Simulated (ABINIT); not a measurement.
# CuO (Tenorite) (C2/c) in ABINIT: single point with PBEsol

Aim: the single point of CuO (Tenorite) with PBEsol.

All numbers are computed with ABINIT 10.8.3 (patched build); they aren't measurements. Logs are shortened: lines on timing, memory, paths and dates and some standing lists are left out, and cuts for length are marked. The log counts tension as positive stress, the text compression.

**1. The undisturbed crystal**

Symmetry: C2/c, No. 15, monoclinic system. The conventional cell has a = 4.684 Å, b = 3.423 Å, c = 5.129 Å, α = 90.00°, β = 99.54°, γ = 90.00°. Cu (site symmetry -1) has 4 O at 1.95 to 1.96 Å as nearest neighbours. O (site symmetry 2) has 4 Cu at 1.95 to 1.96 Å as nearest neighbours.

**2. Single point, PBEsol (atoms moved at random, drawn with an rms of 0.05 Å)**

run.abi

```
# Pseudopotentials
pp_dirpath "./"
pseudos "Cu.GGA_PBE-JTH.xml, O.GGA_PBE-JTH.xml"

# Structure
acell 3*1.0 Angstrom
rprim
     2.3418500000    -1.7113000000     0.0000000000
     2.3418500000     1.7113000000     0.0000000000
    -0.8500274268     0.0000000000     5.0578693947
ntypat 2
znucl 29 8
natom 4
typat 1 1 2 2
xred
     0.5063060000    -0.0089130000     0.5000460000
    -0.0030500000     0.5118650000     0.0077660000
     0.4125810000     0.5821750000     0.7543040000
     0.5793590000     0.4093460000     0.2516240000
chkprim 0
chksymtnons 0
tolsym 1.0e-6

# Plane-wave basis
ecut 26.0
pawecutdg 48.0
pawxcdev 0

# k points
kptopt 1
ngkpt 10 10 5
nshiftk 1
shiftk 0.0 0.0 0.0

# Exchange and correlation
ixc -116133

# Bands and occupations
nband 30
occopt 3
tsmear 0.05 eV

# SCF cycle
nstep 100
tolvrs 1.0e-9

# Output
iomode 3
prtwf 0
prtden 0
prteig 0
prtebands 0
enunit 2
```

Potentials or basis: JTH PAW PBE v2.0.

Command:

```sh
> abinit run.abi > log 2>&1
```

run.abo:

```text
.Version 10.8.3 of ABINIT
 Symmetries : space group P1 (#  1); Bravais aP (primitive triclinic)
================================================================================
 Values of the parameters that define the memory need of the present run
     intxc =       0    ionmov =       0      iscf =      17    lmnmax =      18
     lnmax =       6     mgfft =      48  mpssoang =       3    mqgrid =    3001
     natom =       4  nloc_mem =       2    nspden =       1   nspinor =       1
    nsppol =       1      nsym =       1    n1xccc =       1    ntypat =       2
    occopt =       3   xclevel =       2
       mpw =        1749          nfft =       34992          nkpt =         252
 PAW method is used; the additional fine FFT grid is defined by:
   mgfftf=        64    nfftf =     82944
================================================================================
================================================================================

--------------------------------------------------------------------------------
------------- Echo of variables that govern the present computation ------------
--------------------------------------------------------------------------------
 -outvars: echo values of preprocessed input variables --------
            acell      1.8897261259E+00  1.8897261259E+00  1.8897261259E+00 Bohr
              amu      6.35460000E+01  1.59994000E+01
          chkprim           0
      chksymtnons           0
             ecut      2.60000000E+01 Hartree
           enunit           2
                       outvar_i_n : Printing only first  50 k-points.
              ixc     -116133
                       outvar_i_n : Printing only first  50 k-points.
         kptrlatt       10    0    0      0   10    0      0    0    5
          kptrlen      4.84601368E+01
            natom           4
            nband          30
            ngfft          27      27      48
          ngfftdg          36      36      64
             nkpt         252
            nstep         100
             nsym           1
           ntypat           2
                       prtocc : prtvol=0, do not print more k-points.
           occopt           3
        pawecutdg      4.80000000E+01 Hartree
         pawxcdev           0
           prtden           0
        prtebands           0
           prteig           0
            prtwf           0
            rprim      2.3418500000E+00 -1.7113000000E+00  0.0000000000E+00
                       2.3418500000E+00  1.7113000000E+00  0.0000000000E+00
                      -8.5002742680E-01  0.0000000000E+00  5.0578693947E+00
          spgroup           1
           tolsym      1.00000000E-06
           tolvrs      1.00000000E-09
           tsmear      1.83746611E-03 Hartree
            typat      1  1  2  2
           useylm           1
                       outvars : Printing only first  50 k-points.
           xangst      7.3976698239E-01 -8.8169427470E-01  2.5291673593E+00
                       1.1849670948E+00  8.8117403950E-01  3.9279413719E-02
                       1.6883902505E+00  2.9022621220E-01  3.8151711159E+00
                       2.1015115030E+00 -2.9094324690E-01  1.2726813286E+00
            xcart      1.3979569937E+00 -1.6661607060E+00  4.7794336357E+00
                       2.2392632773E+00  1.6651776039E+00  7.4227334316E-02
                       3.1905951670E+00  5.4844805562E-01  7.2096285325E+00
                       3.9712811911E+00 -5.4980305482E-01  2.4050191566E+00
             xred      5.0630600000E-01 -8.9130000000E-03  5.0004600000E-01
                      -3.0500000000E-03  5.1186500000E-01  7.7660000000E-03
                       4.1258100000E-01  5.8217500000E-01  7.5430400000E-01
                       5.7935900000E-01  4.0934600000E-01  2.5162400000E-01
            znucl       29.00000    8.00000

================================================================================

 chkinp: Checking input parameters for consistency.

================================================================================
== DATASET  1 ==================================================================

--- !DatasetInfo
iteration_state: {dtset: 1, }
dimensions: {natom: 4, nkpt: 252, mband: 30, nsppol: 1, nspinor: 1, nspden: 1, mpw: 1749, }
cutoff_energies: {ecut:  26.0, pawecutdg:  48.0, }
electrons: {nelect:   5.00000000E+01, charge:   0.00000000E+00, occopt:   3.00000000E+00, tsmear:   1.83746611E-03, }
meta: {optdriver: 0, ionmov: 0, optcell: 0, iscf: 17, paral_kgb: 0, }
...

 Real(R)+Recip(G) space primitive vectors, cartesian coordinates (Bohr,Bohr^-1):
 R(1)=  4.4254551 -3.2338883  0.0000000  G(1)=  0.1129827 -0.1546126  0.0189879
 R(2)=  4.4254551  3.2338883  0.0000000  G(2)=  0.1129827  0.1546126  0.0189879
[... 114 lines left out ...]

 ----iterations are completed or convergence reached----

 Mean square residual over all n,k,spin=   31.494E-09; max=  20.029E-05
 reduced coordinates (array xred) for    4 atoms
       0.506306000000     -0.008913000000      0.500046000000
      -0.003050000000      0.511865000000      0.007766000000
       0.412581000000      0.582175000000      0.754304000000
       0.579359000000      0.409346000000      0.251624000000
 rms dE/dt=  3.2254E-02; max dE/dt=  5.5738E-02; dE/dt below (all hartree)
    1       0.013046716988     -0.005039819399     -0.072638259100
    2       0.016977716349      0.015727630567      0.055737509564
    3      -0.037039404937      0.020354711612      0.022992438310
    4       0.006970222811     -0.031372627422     -0.004646905484

 cartesian coordinates (angstrom) at end:
    1      0.73976698238837    -0.88169427470000     2.52916735934216
    2      1.18496709475347     0.88117403950000     0.03927941371924
    3      1.68839025045505     0.29022621220000     3.81517111589979
    4      2.10151150300888    -0.29094324690000     1.27268132857199

 cartesian forces (hartree/bohr) at end:
    1     -0.00091522913610     0.00278537717528     0.00748371994329
    2     -0.00370572735737     0.00018224915370    -0.00641650675279
    3      0.00187449420310    -0.00888488559878    -0.00205275492044
    4      0.00274646229038     0.00591725926980     0.00098554172994
 frms,max,avg= 4.5619463E-03 8.8848856E-03   1.059E-05  1.103E-05 -3.601E-05 h/b

 cartesian forces (eV/Angstrom) at end:
    1     -0.04706297442499     0.14322985315138     0.38482835215884
    2     -0.19055616234876     0.00937162828528    -0.32995004342800
    3      0.09639036746099    -0.45687918708965    -0.10555690210289
    4      0.14122876931277     0.30427770565299     0.05067859337205
 frms,max,avg= 2.3458471E-01 4.5687919E-01   5.445E-04  5.672E-04 -1.852E-03 e/A
 length scales=  1.889726125908  1.889726125908  1.889726125908 bohr
              =  1.000000000000  1.000000000000  1.000000000000 angstroms
 Fermi (or HOMO) energy (hartree) =   0.20296   Average Vxc (hartree)=  -0.42974
 Eigenvalues (hartree) for nkpt= 252  k points:
 kpt#   1, nband= 30, wtk=  0.00200, kpt=  0.0000  0.0000  0.0000 (reduced coord)
  -3.92324   -3.92221   -2.36824   -2.36692   -2.36688   -2.36569   -2.35150   -2.35097
  -0.52835   -0.47798   -0.09966   -0.00258    0.01194    0.08111    0.08556    0.08852
   0.09335    0.09457    0.10323    0.10803    0.11695    0.12304    0.12523    0.14362
   0.21091    0.23770    0.26296    0.41789    0.50073    0.68638
      occupation numbers for kpt#   1
   2.00000    2.00000    2.00000    2.00000    2.00000    2.00000    2.00000    2.00000
   2.00000    2.00000    2.00000    2.00000    2.00000    2.00000    2.00000    2.00000
   2.00000    2.00000    2.00000    2.00000    2.00000    2.00000    2.00000    2.00000
   0.02619    0.00000    0.00000    0.00000    0.00000    0.00000
 prteigrs : prtvol=0 or 1, do not print more k-points.

 Fermi (or HOMO) energy (eV) =   5.52294   Average Vxc (eV)= -11.69377
 Eigenvalues (   eV  ) for nkpt= 252  k points:
 kpt#   1, nband= 30, wtk=  0.00200, kpt=  0.0000  0.0000  0.0000 (reduced coord)
-106.75678 -106.72878  -64.44321  -64.40720  -64.40616  -64.37383  -63.98759  -63.97325
 -14.37722  -13.00652   -2.71199   -0.07030    0.32493    2.20706    2.32808    2.40873
   2.54015    2.57348    2.80910    2.93955    3.18228    3.34799    3.40768    3.90801
   5.73905    6.46814    7.15541   11.37140   13.62559   18.67722
 prteigrs : prtvol=0 or 1, do not print more k-points.

--- !EnergyTerms
iteration_state     : {dtset: 1, }
comment             : Components of total free energy in Hartree
kinetic             :  3.68231591183380E+01
hartree             :  1.03928505081109E+02
xc                  : -1.11791169632514E+01
Ewald energy        : -2.48611235474419E+02
psp_core            :  1.52803378592408E+01
local_psp           : -2.62166253663903E+02
PAW spherical_terms : -6.18964428405688E+01
internal            : -4.27821046883453E+02
'-kT*entropy'       : -7.06260074026140E-04
total_energy        : -4.27821753143527E+02
total_energy_eV     : -1.16416229692213E+04
...

--- !EnergyTermsDC
iteration_state     : {dtset: 1, }
comment             : '"Double-counting" decomposition of free energy'
band_energy         : -4.36045591654758E+01
Ewald energy        : -2.48611235474419E+02
psp_core            :  1.52803378592408E+01
xc_dc               : -1.00557321248171E+02
PAW spherical_terms : -5.03282774430808E+01
internal            : -4.27821055471905E+02
'-kT*entropy'       : -7.06260074026140E-04
total_energy_dc     : -4.27821761731979E+02
total_energy_dc_eV  : -1.16416232029249E+04
...

--- !EnergyTermsWithPAWCore
iteration_state     : {dtset: 1, }
comment             : 'Components of total free energy, including PAW core contributions'
Total energy        : -3.45726187867421E+03
Total energy DC     : -3.45726188726266E+03
Total energy (eV)   : -9.40768883341099E+04
Total energy DC (eV): -9.40768885678135E+04
...

 Cartesian components of stress tensor (hartree/bohr^3)
  sigma(1 1)=  1.01144535E-04  sigma(3 2)=  1.57358465E-05
  sigma(2 2)=  1.72160382E-05  sigma(3 1)=  3.06306545E-05
  sigma(3 3)=  1.57349584E-04  sigma(2 1)=  6.87896634E-06

-Cartesian components of stress tensor (GPa)         [Pressure= -2.7039E+00 GPa]
- sigma(1 1)=  2.97577496E+00  sigma(3 2)=  4.62964589E-01
- sigma(2 2)=  5.06513331E-01  sigma(3 1)=  9.01184969E-01
- sigma(3 3)=  4.62938458E+00  sigma(2 1)=  2.02386177E-01

== END DATASET(S) ==============================================================
================================================================================

 -outvars: echo values of variables after computation  --------
            acell      1.8897261259E+00  1.8897261259E+00  1.8897261259E+00 Bohr
           etotal     -4.2782176173E+02
            fcart     -9.1522913610E-04  2.7853771753E-03  7.4837199433E-03
                      -3.7057273574E-03  1.8224915370E-04 -6.4165067528E-03
                       1.8744942031E-03 -8.8848855988E-03 -2.0527549204E-03
                       2.7464622904E-03  5.9172592698E-03  9.8554172994E-04
            rprim      2.3418500000E+00 -1.7113000000E+00  0.0000000000E+00
                       2.3418500000E+00  1.7113000000E+00  0.0000000000E+00
                      -8.5002742680E-01  0.0000000000E+00  5.0578693947E+00
           strten      1.0114453498E-04  1.7216038199E-05  1.5734958381E-04
                       1.5735846544E-05  3.0630654512E-05  6.8789663392E-06
           xangst      7.3976698239E-01 -8.8169427470E-01  2.5291673593E+00
                       1.1849670948E+00  8.8117403950E-01  3.9279413719E-02
                       1.6883902505E+00  2.9022621220E-01  3.8151711159E+00
                       2.1015115030E+00 -2.9094324690E-01  1.2726813286E+00
             xred      5.0630600000E-01 -8.9130000000E-03  5.0004600000E-01
                      -3.0500000000E-03  5.1186500000E-01  7.7660000000E-03
                       4.1258100000E-01  5.8217500000E-01  7.5430400000E-01
                       5.7935900000E-01  4.0934600000E-01  2.5162400000E-01
 Calculation completed.
```

Run time: 12 min. Hardware: 1 thread of Arm Neoverse V2, shared host; peak memory 0.43 GiB.

What came out:

```yaml
Free_energy: -11641.6232 eV
Pressure: -2.7 GPa
Largest_force: 0.479 eV/Å
Band_gap_on_the_k_mesh: none (metal or under the smearing width)
Valence_electrons_inside_the_program's_atomic_spheres: Cu 17.31; O 4.48, 4.50
```

Forces in eV/Å, atoms in the order of the input:
```
Cu  -0.047  0.143  0.385
Cu  -0.191  0.009 -0.330
O    0.096 -0.457 -0.106
O    0.141  0.304  0.051
```

Stress tensor (GPa, compression positive):
```
-2.98 -0.20 -0.90
-0.20 -0.51 -0.46
-0.90 -0.46 -4.63
```

Caveat: the PAW data sets were made with another functional, which shifts forces and pressure a little; the run has no spin polarisation; semilocal functionals often make such compounds metallic where correlation or magnetic order opens a gap, which also shifts bond lengths.
